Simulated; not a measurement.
# GaAs: equation of state with PBE+D3(BJ)

GaAs:

```
As Ga
1.0
     3.99359    0.00000    0.00000
    -1.99680    3.45855    0.00000
     0.00000    0.00000    6.58611
As Ga
2 2
Direct
  0.66667 0.33333 0.87402
  0.33333 0.66667 0.37402
  0.66667 0.33333 0.49998
  0.33333 0.66667 0.99998
```

Measurements of this composition are mostly on another form, of space group No. 216.

```json
{
 "Program": "unnamed code",
 "Task": "equation of state",
 "Functional": "PBE",
 "Dispersion": "D3(BJ)",
 "Potentials or basis": "built-in PAW",
 "Cutoff": "420 eV",
 "Density cutoff": "1680 eV",
 "k mesh": "8 × 8 × 4",
 "Occupations": "fermi-dirac, width 0.05 eV",
 "Spin": "no spin polarisation"
}
```

```
Equilibrium volume                        : 22.85 Å³/atom
Bulk modulus at fixed shape and positions : 67 GPa
Pressure derivative of the bulk modulus   : 4.9
```

Energy against volume, from the lowest point:
| volume (Å³/atom) | energy (meV/atom) |
| --- | --- |
| 21.377 | 22.42 |
| 21.832 | 10.21 |
| 22.287 | 2.91 |
| 22.742 | 0.00 |
| 23.197 | 1.00 |
| 23.652 | 5.49 |
| 24.106 | 13.03 |

All runs of the series together: 31 s on 2 threads of Arm Neoverse V1, on a shared host.

Caveat: the cell was scaled at fixed shape and fractional positions, which overstates the stiffness of a crystal with free parameters, most of all of layers and chains.
